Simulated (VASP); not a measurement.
# ZrH (P4_2/mmc) in VASP: equation of state

How stiff is ZrH in PBE, and what volume does it want? The cell is scaled to several volumes.

Everything below comes from runs of VASP 6.6.1. Logs are shortened: lines on timing, memory, paths and dates and some standing lists are left out, and cuts for length are marked.

## (1) The structure

It takes space group P4_2/mmc (No. 131, tetragonal). The conventional cell has a = 3.243 Å, b = 3.243 Å, c = 4.948 Å, α = 90.00°, β = 90.00°, γ = 90.00°. Around Zr (site symmetry mmm) lie 4 H at 2.04 Å. H (site symmetry -4m2) has 4 Zr at 2.04 Å as nearest neighbours.

## (2) Equation of state, PBE, 12.23 Å³/atom (volume scaled by 0.94)

INCAR reads:

```
PREC     = Accurate       # precision mode
ENCUT    = 520            # plane-wave cutoff, eV
EDIFF    = 1E-7           # SCF threshold, eV
ISMEAR   = -1             # smearing method
SIGMA    = 0.05           # smearing width, eV
LREAL    = F              # projectors in reciprocal space
LASPH    = T              # aspherical terms in the spheres
NELM     = 100            # most SCF steps
ALGO     = Normal         # electronic algorithm
ISIF     = 2              # what is computed and relaxed
LWAVE    = F              # write WAVECAR
LCHARG   = F              # write CHGCAR
GGA      = PE             # functional
NBANDS   = 21             # bands
```

KPOINTS reads:

```
Automatic mesh
0
Gamma
  8 8 6
```

POSCAR reads:

```
ZrH
1.0
    3.1765937013      0.0000000000      0.0000000000
    0.0000000000      3.1765937013      0.0000000000
    0.0000000000      0.0000000000      4.8469920659
Zr H
2 2
Direct
    0.5000000000      0.0000000000      0.5000000000
    0.0000000000      0.5000000000      0.0000000000
    0.0000000000      0.0000000000      0.2500000000
    0.0000000000      0.0000000000      0.7500000000
```

Potentials or basis: VASP PAW PBE potentials, release 64 (Zr_sv, H).

On the command line:

```
$ cat potpaw_PBE.64/Zr_sv/POTCAR potpaw_PBE.64/H/POTCAR > POTCAR
$ mpirun -np 1 vasp_std > vasp.out
```

OUTCAR:

```text
PREC = Accurate
   ENCUT = 520
   EDIFF = 1E-7
   ISMEAR = -1
   LREAL = F
   LASPH = T
   NELM = 100
   ISIF = 2
   GGA = PE

 ion  position               nearest neighbor table
   1  0.500  0.000  0.500-   3 2.00   4 2.00   3 2.00   4 2.00   2 3.30   2 3.30   2 3.30   2 3.30
                             2 3.30   2 3.30   2 3.30   2 3.30
   2  0.000  0.500  0.000-   3 2.00   4 2.00   3 2.00   4 2.00   1 3.30   1 3.30   1 3.30   1 3.30
                             1 3.30   1 3.30   1 3.30   1 3.30
   3  0.000  0.000  0.250-   1 2.00   2 2.00   2 2.00   1 2.00
   4  0.000  0.000  0.750-   1 2.00   2 2.00   2 2.00   1 2.00

  LATTYP: Found a simple tetragonal cell.
 ALAT       =     3.1765937013
 C/A-ratio  =     1.5258457712

  Lattice vectors:

 A1 = (   3.1765937013,   0.0000000000,   0.0000000000)
 A2 = (   0.0000000000,   3.1765937013,   0.0000000000)
 A3 = (   0.0000000000,   0.0000000000,   4.8469920659)

Analysis of symmetry for initial positions (statically):
=====================================================================
 Subroutine PRICEL returns:
 Original cell was already a primitive cell.

 Routine SETGRP: Setting up the symmetry group for a
 simple tetragonal supercell.

 Subroutine GETGRP returns: Found 16 space group operations
 (whereof  8 operations were pure point group operations)
 out of a pool of 16 trial point group operations.

The static configuration has the point symmetry D_2h.
 The point group associated with its full space group is D_4h.

Analysis of symmetry for dynamics (positions and initial velocities):
=====================================================================
 Subroutine PRICEL returns:
 Original cell was already a primitive cell.

 Routine SETGRP: Setting up the symmetry group for a
 simple tetragonal supercell.

 Subroutine GETGRP returns: Found 16 space group operations
 (whereof  8 operations were pure point group operations)
 out of a pool of 16 trial point group operations.

The dynamic configuration has the point symmetry D_2h.
 The point group associated with its full space group is D_4h.

 Subroutine INISYM returns: Found 16 space group operations
 (whereof  8 operations are pure point group operations),
 and found     1 'primitive' translations

----------------------------------------------------------------------------------------

                                     Primitive cell

  volume of cell :      48.9098

  direct lattice vectors                    reciprocal lattice vectors
     3.176593701  0.000000000  0.000000000     0.314802614  0.000000000  0.000000000
     0.000000000  3.176593701  0.000000000     0.000000000  0.314802614  0.000000000
     0.000000000  0.000000000  4.846992066     0.000000000  0.000000000  0.206313521

  length of vectors
     3.176593701  3.176593701  4.846992066     0.314802614  0.314802614  0.206313521

  position of ions in fractional coordinates (direct lattice)
     0.500000000  0.000000000  0.500000000
     0.000000000  0.500000000  0.000000000
     0.000000000  0.000000000  0.250000000
     0.000000000  0.000000000  0.750000000

  ion indices of the primitive-cell ions
   primitive index   ion index
                 1           1
                 2           2
                 3           3
                 4           4

----------------------------------------------------------------------------------------

 KPOINTS: Automatic mesh

Automatic generation of k-mesh.
 Grid dimensions read from file:
 generate k-points for:    8    8    6

 Generating k-lattice:

  Cartesian coordinates                     Fractional coordinates (reciprocal lattice)
     0.039350327  0.000000000  0.000000000     0.125000000  0.000000000  0.000000000
     0.000000000  0.039350327  0.000000000     0.000000000  0.125000000  0.000000000
     0.000000000  0.000000000  0.034385587     0.000000000  0.000000000  0.166666667

  Length of vectors
     0.039350327  0.039350327  0.034385587

  Shift w.r.t. Gamma in fractional coordinates (k-lattice)
     0.000000000  0.000000000  0.000000000

 Subroutine IBZKPT returns following result:
 ===========================================

 Found     60 irreducible k-points:

 Following reciprocal coordinates:
            Coordinates               Weight
  0.000000  0.000000  0.000000      1.000000
  0.125000  0.000000  0.000000      4.000000
  0.250000  0.000000  0.000000      4.000000
  0.375000  0.000000  0.000000      4.000000
  0.500000  0.000000  0.000000      2.000000
  0.125000  0.125000  0.000000      4.000000
[... 42 lines left out ...]
  0.375000  0.000000  0.500000      4.000000
  0.500000  0.000000  0.500000      2.000000
 [... further k-points ...]
   k-points           NKPTS =     60   k-points in BZ     NKDIM =     60   number of bands    NBANDS=     21
   number of dos      NEDOS =    301   number of ions     NIONS =      4
   total plane-waves  NPLWV =  20736
   dimension x,y,z NGX =    24 NGY =   24 NGZ =   36
   dimension x,y,z NGXF=    48 NGYF=   48 NGZF=   72
   ions per type =               2   2
   NGX,Y,Z   is equivalent  to a cutoff of  12.56, 12.56, 12.35 a.u.
   NGXF,Y,Z  is equivalent  to a cutoff of  25.12, 25.12, 24.70 a.u.
 SYSTEM =  unknown system
   PREC   = accura    normal or accurate (medium, high low for compatibility)
   ISTART =      0    job   : 0-new  1-cont  2-samecut
   ICHARG =      2    charge: 1-file 2-atom 10-const
   ISPIN  =      1    spin polarized calculation?
   LNONCOLLINEAR =      F non collinear calculations
   LSORBIT =      F    spin-orbit coupling
   LASPH  =      T    aspherical Exc in radial PAW
   ENCUT  =  520.0 eV  38.22 Ry    6.18 a.u.   5.91  5.91  9.01*2*pi/ulx,y,z
   NELM   =    100;   NELMIN=  2; NELMDL= -5     # of ELM steps
   EDIFF  = 0.1E-06   stopping-criterion for ELM
   LREAL  =      F    real-space projection
   EDIFFG = 0.1E-05   stopping-criterion for IOM
   NSW    =      0    number of steps for IOM
   IBRION =     -1    ionic relax: 0-MD 1-quasi-New 2-CG
   NFREE  =      0    steps in history (QN), initial steepest desc. (CG)
   ISIF   =      2    stress and relaxation
   ISYM   =      2    0-nonsym 1-usesym 2-fastsym
   POTIM  = 0.5000    time-step for ionic-motion
   TEBEG  =    0.0;   TEEND  =   0.0 temperature during run
   PSTRESS=    0.0 pullay stress
   NELECT =      26.0000    total number of electrons
   NUPDOWN=      -1.0000    fix difference up-down
   EMIN   =  10.00;   EMAX   =-10.00  energy-range for DOS
   EFERMI =   0.00;   METHOD = LEGACY
   ISMEAR =    -1;   SIGMA  =   0.05  broadening in eV -4-tet -1-fermi 0-gaus
   EFERMI_NEDOS =   21; number of points for ismear=-14 and -15
   IALGO  =     38    algorithm
   IMIX   =      4    mixing-type and parameters
     AMIX     =   0.40;   BMIX     =  1.00
     AMIX_MAG =   1.60;   BMIX_MAG =  1.00
  volume/ion in A,a.u.               =      12.23        82.51
  Fermi-wavevector in a.u.,A,eV,Ry     =   1.326175  2.506107 23.929100  1.758739
  Thomas-Fermi vector in A             =   2.455581
   LORBIT       =      0    0 simple, 1 ext, 2 COOP (PROOUT), +10 PAW based schemes
   GGA     = PE    functional components
   LHFCALC =     F    Hartree Fock is set to
   AEXX    =    0.0000 exact exchange contribution
   IVDW    =     0    specifies the selected vdW correction
   LEPSILON=     F    determine dielectric tensor
   LRPA    =     F    only Hartree local field effects (RPA)
 non-spin polarized calculation
  energy-cutoff  :      520.00
  volume of cell :       48.91
 maximum number of plane-waves:      1352
 NGX is ok and might be reduce to    24
   NGX = 11   NGY = 11   NGZ = 19

 number of electron      25.9999997 magnetization

 Free energy of the ion-electron system (eV)
  ---------------------------------------------------
  ext. energy  EPLUGINS =         0.00000000
  ---------------------------------------------------
  free energy    TOTEN  =       -25.43853539 eV

  energy without entropy =      -25.42331046  energy(sigma->0) =      -25.43092293

 E-fermi :   8.8871     XC(G=0): -11.3115

 val. band max:        8.8811063388   @ k =   0.2500   0.0000   0.0000
 cond. band min:       8.8887200187   @ k =   0.3750   0.2500   0.5000
 fundamental gap:      0.0076136800
 Fermi energy:         8.8871018332

 k-point     1 :       0.0000    0.0000    0.0000
  band No.  band energies     occupation
      1     -39.8905      2.00000
      2     -39.7502      2.00000
      3     -18.3557      2.00000
      4     -17.7431      2.00000
      5     -17.7431      2.00000
      6     -17.4970      2.00000
[... 13 lines left out ...]
     20      14.0049      0.00000
     21      15.2369      0.00000

 k-point     2 :       0.1250    0.0000    0.0000
  band No.  band energies     occupation
      1     -39.8773      2.00000
      2     -39.7474      2.00000
      3     -18.3132      2.00000
      4     -17.8333      2.00000
      5     -17.7279      2.00000
      6     -17.5704      2.00000
[... 13 lines left out ...]
     20      13.9963      0.00000
     21      16.3382      0.00000

 k-point     3 :       0.2500    0.0000    0.0000
  band No.  band energies     occupation
      1     -39.8427      2.00000
      2     -39.7429      2.00000
      3     -18.1956      2.00000
      4     -18.0480      2.00000
      5     -17.7983      2.00000
      6     -17.6886      2.00000
[... 13 lines left out ...]
     20      14.9009      0.00000
     21      15.3438      0.00000

 k-point     4 :       0.3750    0.0000    0.0000
  band No.  band energies     occupation
      1     -39.8005      2.00000
      2     -39.7458      2.00000
      3     -18.2586      2.00000
      4     -18.0308      2.00000
      5     -18.0141      2.00000
      6     -17.6950      2.00000
[... 13 lines left out ...]
     20      15.2509      0.00000
     21      16.2209      0.00000

 k-point     5 :       0.5000    0.0000    0.0000
  band No.  band energies     occupation
      1     -39.7689      2.00000
      2     -39.7611      2.00000
      3     -18.3447      2.00000
      4     -18.1003      2.00000
      5     -17.8770      2.00000
      6     -17.8269      2.00000
[... 13 lines left out ...]
     20      14.9137      0.00000
     21      16.9301      0.00000

 k-point     6 :       0.1250    0.1250    0.0000
  band No.  band energies     occupation
      1     -39.8644      2.00000
      2     -39.7442      2.00000
      3     -18.2726      2.00000
      4     -17.8559      2.00000
      5     -17.7817      2.00000
      6     -17.6053      2.00000
[... 13 lines left out ...]
     20      14.0871      0.00000
     21      17.0408      0.00000

 k-point     7 :       0.2500    0.1250    0.0000
  band No.  band energies     occupation
      1     -39.8310      2.00000
      2     -39.7386      2.00000
      3     -18.1610      2.00000
      4     -18.0537      2.00000
      5     -17.8092      2.00000
      6     -17.7613      2.00000
[... 13 lines left out ...]
     20      15.0827      0.00000
     21      15.9004      0.00000
[... 675 lines left out ...]
      1     -39.8345      2.00000
      2     -39.7744      2.00000
      3     -18.1522      2.00000
      4     -17.8830      2.00000
      5     -17.7409      2.00000
      6     -17.7141      2.00000
[... 13 lines left out ...]
     20      13.9094      0.00000
     21      16.5210      0.00000

 k-point    37 :       0.2500    0.1250    0.3333
  band No.  band energies     occupation
      1     -39.8080      2.00000
      2     -39.7617      2.00000
      3     -18.2113      2.00000
      4     -18.0249      2.00000
      5     -17.8219      2.00000
      6     -17.7154      2.00000
[... 13 lines left out ...]
     20      14.3319      0.00000
     21      16.5046      0.00000

 k-point    38 :       0.3750    0.1250    0.3333
  band No.  band energies     occupation
      1     -39.7780      2.00000
      2     -39.7523      2.00000
      3     -18.3868      2.00000
      4     -18.1632      2.00000
      5     -17.8010      2.00000
      6     -17.7005      2.00000
[... 13 lines left out ...]
     20      14.3933      0.00000
     21      16.1571      0.00000

 k-point    39 :       0.5000    0.1250    0.3333
  band No.  band energies     occupation
      1     -39.7603      2.00000
      2     -39.7536      2.00000
      3     -18.4701      2.00000
      4     -18.2293      2.00000
      5     -17.7413      2.00000
      6     -17.6908      2.00000
[... 13 lines left out ...]
     20      14.1532      0.00000
     21      16.0074      0.00000

 k-point    40 :       0.2500    0.2500    0.3333
  band No.  band energies     occupation
      1     -39.7832      2.00000
      2     -39.7477      2.00000
      3     -18.1399      2.00000
      4     -18.1288      2.00000
      5     -17.9137      2.00000
      6     -17.8039      2.00000
[... 13 lines left out ...]
     20      14.7236      0.00000
     21      17.2248      0.00000

 [... further k-points ...]
[... 5 lines left out ...]
  --------------------------------------------------------------------------------------
  -------------------------------------------------------------------------------------
  Total        2.5744631      2.5744631      3.3178917      0.0000000      0.0000000      0.0000000
  in kB       84.3337888     84.3337888    108.6868858      0.0000000      0.0000000      0.0000000
  external PRESSURE =      92.4514878 kB  Pullay stress =       0.0000000 kB

 VOLUME and BASIS-vectors are now :
 -----------------------------------------------------------------------------
  energy-cutoff  :      520.00
  volume of cell :       48.91
      direct lattice vectors                 reciprocal lattice vectors
     3.176593701  0.000000000  0.000000000     0.314802614  0.000000000  0.000000000
     0.000000000  3.176593701  0.000000000     0.000000000  0.314802614  0.000000000
     0.000000000  0.000000000  4.846992066     0.000000000  0.000000000  0.206313521

 POSITION                                       TOTAL-FORCE (eV/Angst)
 -----------------------------------------------------------------------------------
      1.58830      0.00000      2.42350         0.000000      0.000000      0.000000
      0.00000      1.58830      0.00000         0.000000      0.000000      0.000000
      0.00000      0.00000      1.21175         0.000000      0.000000     -0.000000
      0.00000      0.00000      3.63524         0.000000      0.000000     -0.000000
 -----------------------------------------------------------------------------------
    total drift:                                0.000000      0.000000     -0.000000

  FREE ENERGIE OF THE ION-ELECTRON SYSTEM (eV)
  ---------------------------------------------------
  free  energy   TOTEN  =       -25.4385353890 eV

  energy  without entropy=      -25.4233104649  energy(sigma->0) =      -25.43092293
```

Run time: 38 s. Hardware: 1 thread of Intel Xeon Platinum 8488C (Sapphire Rapids), shared host; peak memory 0.18 GiB.

Results:

```
Free energy            : -25.4385 eV
Pressure               : 9.2 GPa
Band gap on the k mesh : none (metal or under the smearing width)
```

## (3) Equation of state, PBE, 12.49 Å³/atom (volume scaled by 0.96)

INCAR reads:

```
SYSTEM = ZrH
ALGO = Normal
EDIFF = 1E-7
ENCUT = 520
GGA = PE
ISIF = 2
ISMEAR = -1
LASPH = .TRUE.
LCHARG = .FALSE.
LREAL = .FALSE.
LWAVE = .FALSE.
NBANDS = 21
NELM = 100
PREC = Accurate
SIGMA = 0.05
```

KPOINTS reads:

```
k-points
0
G
  8 8 6
  0 0 0
```

POSCAR reads:

```
ZrH
1.0
    3.1989648166      0.0000000000      0.0000000000
    0.0000000000      3.1989648166      0.0000000000
    0.0000000000      0.0000000000      4.8811269375
Zr H
2 2
Direct
    0.5000000000      0.0000000000      0.5000000000
    0.0000000000      0.5000000000      0.0000000000
    0.0000000000      0.0000000000      0.2500000000
    0.0000000000      0.0000000000      0.7500000000
```

Potentials or basis: VASP PAW PBE potentials, release 64 (Zr_sv, H).

On the command line:

```
$ cat potpaw_PBE.64/Zr_sv/POTCAR potpaw_PBE.64/H/POTCAR > POTCAR
$ mpirun -np 1 vasp_std > vasp.out
```

It took 29 s on 1 thread of Intel Xeon Platinum 8488C (Sapphire Rapids), shared host; peak memory 0.18 GiB.

Results (log left out):

- Free energy: -25.4897 eV
- Pressure: 6.2 GPa
- Band gap on the k mesh: none (metal or under the smearing width)

## (4) Equation of state, PBE, 12.75 Å³/atom (volume scaled by 0.98)

INCAR reads:

```
PREC = Accurate
ENCUT = 520
EDIFF = 1E-7
ISMEAR = -1
SIGMA = 0.05
LREAL = False
LASPH = True
NELM = 100
ALGO = Normal
ISIF = 2
LWAVE = False
LCHARG = False
GGA = PE
NBANDS = 21
```

KPOINTS reads:

```
regular mesh
0
Gamma
  8 8 6
```

POSCAR reads:

```
ZrH
1.0
    3.2210273401      0.0000000000      0.0000000000
    0.0000000000      3.2210273401      0.0000000000
    0.0000000000      0.0000000000      4.9147909457
Zr H
2 2
Direct
    0.5000000000      0.0000000000      0.5000000000
    0.0000000000      0.5000000000      0.0000000000
    0.0000000000      0.0000000000      0.2500000000
    0.0000000000      0.0000000000      0.7500000000
```

On the command line:

```
$ cat potpaw_PBE.64/Zr_sv/POTCAR potpaw_PBE.64/H/POTCAR > POTCAR
$ mpirun -np 1 vasp_std > vasp.out
```

Run time: 35 s. Hardware: 1 thread of Intel Xeon Platinum 8488C (Sapphire Rapids), shared host; peak memory 0.19 GiB.

The run converged. Its results:

| Quantity | Value |
| --- | --- |
| Free energy | -25.5220 eV |
| Pressure | 3.5 GPa |
| Band gap on the k mesh | none (metal or under the smearing width) |

## (5) Equation of state, PBE, 13.27 Å³/atom (volume scaled by 1.02)

INCAR reads:

```
ALGO = Normal ; EDIFF = 1E-7
ENCUT = 520 ; GGA = PE
ISIF = 2 ; ISMEAR = -1
LASPH = T ; LCHARG = F
LREAL = F ; LWAVE = F
NBANDS = 21 ; NELM = 100
PREC = Accurate ; SIGMA = 0.05
```

KPOINTS reads:

```
k-points
0
Gamma
  8 8 6
```

POSCAR reads:

```
ZrH
1.0
    3.2642677661      0.0000000000      0.0000000000
    0.0000000000      3.2642677661      0.0000000000
    0.0000000000      0.0000000000      4.9807691669
Zr H
2 2
Direct
    0.5000000000      0.0000000000      0.5000000000
    0.0000000000      0.5000000000      0.0000000000
    0.0000000000      0.0000000000      0.2500000000
    0.0000000000      0.0000000000      0.7500000000
```

On the command line:

```
$ cat potpaw_PBE.64/Zr_sv/POTCAR potpaw_PBE.64/H/POTCAR > POTCAR
$ mpirun -np 1 vasp_std > vasp.out
```

It took 32 s on 1 thread of Intel Xeon Platinum 8488C (Sapphire Rapids), shared host; peak memory 0.19 GiB.

Results (log left out):

```
Free energy            : -25.5372 eV
Pressure               : -1.3 GPa
Band gap on the k mesh : none (metal or under the smearing width)
```

(Continued in part 2 of 2.)
